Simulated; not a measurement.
# Point defect: Fe on a Na site in NaCl

These are results of DFT PBE, scalar-relativistic, plane waves, PAW, not measurements. Settings: 420 eV cutoff, 2×2×2 k-mesh, shifted by half a step, Gaussian smearing of 0.01 eV, collinear spin.

Host crystal, relaxed:

```cif
data_structure
_symmetry_space_group_name_H-M 'P 1'
_symmetry_Int_Tables_number 1
_cell_length_a 4.0251
_cell_length_b 4.0251
_cell_length_c 4.0251
_cell_angle_alpha 60.000
_cell_angle_beta 60.000
_cell_angle_gamma 60.000
_cell_volume 46.11
loop_
_atom_site_label
_atom_site_type_symbol
_atom_site_fract_x
_atom_site_fract_y
_atom_site_fract_z
_atom_site_occupancy
Na1 Na 0.00000 0.00000 0.00000 1
Cl1 Cl 0.50000 0.50000 0.50000 1
```

Supercell of 32 atoms, rows in host cell vectors: 1 -3 1; -3 1 1; 1 1 -3. Atoms relax at the host's cell, keeping the symmetry that the supercell leaves at the site. The cell is small, so energies carry finite-size errors of tenths of an eV. The host's Kohn–Sham gap is 5.00 eV. Atoms are taken from and returned to the elements' standard states. Charged cells are corrected for image charges with the computed static dielectric tensor (mean 6.5) and aligned with the host's potential at far atoms (alignment terms reach 0.20 eV; the program doubts the alignment in some charges, where it is up to 0.20 eV). No band-filling term is added, and the Fermi level counts from the host's valence band top.

Defect: Fe on a Na site set at (0.000, 0.000, 0.000) of the host cell. Before relaxation its nearest neighbours are 6 Cl at 2.85 Å.

| charge | E_f at the valence band top (eV) | over the neutral state (eV) | moment (μB) | largest move (Å) | atoms near the site |
| --- | --- | --- | --- | --- | --- |
| +1 | 1.22 | -3.67 | 4.00 | 0.30 | 6 Cl at 2.55 Å |
| 0 | 4.89 | 0.00 | 3.00 | 0.16 | 6 Cl at 2.68 Å |
| -1 | 10.54 | 5.66 | 3.50 | 0.05 | 6 Cl at 2.81 Å |

Among the charges computed the stable one is +1 at the valence band top, changing to 0 at 3.67 eV. In charge -1 the extra carrier would gain by moving to a band edge of the host, so it isn't bound in the gap. In charge +1, 0, -1 the cell has partly filled bands: a level of the defect may be part filled, the carrier may sit in the host's bands, or levels may cross between the k points, so transitions that involve it are doubtful. Fractional moments come from partly filled bands of the small cell.

Timing: 7 of the runs behind this needed 2.2 to 90 s of wall time each (median 18 s), on 1 to 4 threads of Arm Neoverse V2 (where recorded). Of these: PBE single point, 4.4 s on 4 threads; PBE relaxation (3 runs), 51 to 90 s each on 4 threads. Launch command of the longest: `dft run input.yaml --threads 4 --pin off --max-ram 6144MiB --backend cpu --events-out ev --progress --plain --runs-dir out`. This isn't a like-for-like benchmark. Some machines were shared, so the times are rough. The program was a development build.
